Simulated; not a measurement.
## BiTe3: band structure with LDA

The system is BiTe3.

```
Bi Te
1.0
     2.15840    1.24615    8.29153
    -2.15840    1.24615    8.29153
     0.00000   -2.49230    8.29153
Bi Te
1 3
Direct
  0.60743 0.60743 0.60743
  0.19482 0.19482 0.19482
  0.02272 0.02272 0.02272
  0.77652 0.77652 0.77652
```

The cell comes from a database or a generator and needn't be the stable form of this composition.

* Program: an electronic-structure code
* Task: band structure
* Functional: LDA
* Potentials or basis: built-in PAW
* Cutoff: 420 eV (not typed: the program's choice for these potentials)
* k mesh: 7 × 7 × 7
* Occupations: fermi-dirac, width 0.05 eV
* Spin: no spin polarisation
* Path: [["G", "L", "B1"], ["B", "Z", "G", "X"], ["Q", "F", "P1", "Z"], ["L", "P"]]
* Points for each segment of the path: 14

```
Pressure               : -3.5 GPa
Largest force          : 0.118 eV/Å
Band gap on the k mesh : none (metal or under the smearing width)
```

Forces in eV/Å, atoms in the order of the input:
```
Bi   0.000  0.000 -0.042
Te   0.000  0.000  0.118
Te   0.000  0.000 -0.065
Te   0.000  0.000 -0.010
```

Stress tensor (GPa, compression positive):
```
-3.28  0.00  0.00
 0.00 -3.28  0.00
 0.00  0.00 -4.03
```

Levels at the corners of the path, in eV from the Fermi level:
| point | band 30 | band 31 | band 32 | band 33 | band 34 | band 35 |
| --- | --- | --- | --- | --- | --- | --- |
| Γ | -0.97 | -0.50 | -0.41 | -0.41 | 1.50 | 1.50 |
| L | -1.95 | -0.88 | -0.66 | 0.58 | 1.79 | 2.36 |
| B1 | -2.57 | -0.65 | -0.26 | 1.09 | 2.25 | 2.99 |
| B | -2.57 | -0.65 | -0.26 | 1.09 | 2.25 | 2.99 |
| Z | -1.53 | 0.06 | 0.06 | 0.99 | 1.39 | 1.39 |
| Γ | -0.97 | -0.50 | -0.41 | -0.41 | 1.50 | 1.50 |
| X | -1.79 | -1.41 | 0.36 | 0.67 | 2.45 | 2.73 |
| Q | -1.79 | -1.41 | 0.36 | 0.67 | 2.45 | 2.73 |
| F | -1.52 | -0.99 | -0.03 | 0.24 | 2.21 | 2.72 |
| P1 | -1.94 | -0.55 | -0.49 | 0.55 | 1.91 | 2.67 |
| Z | -1.53 | 0.06 | 0.06 | 0.99 | 1.39 | 1.39 |
| L | -1.95 | -0.88 | -0.66 | 0.58 | 1.79 | 2.36 |
| P | -1.94 | -0.55 | -0.49 | 0.55 | 1.91 | 2.67 |

Wall time 54 s on 2 threads of Arm Neoverse V2, with other jobs on the host, peak memory 0.59 GiB.

Caveat: spin-orbit coupling is left out, which moves the levels of the heavy elements; the PAW data sets come from PBE, with cores solved anew for the run's functional, which leaves a small shift of forces and pressure.
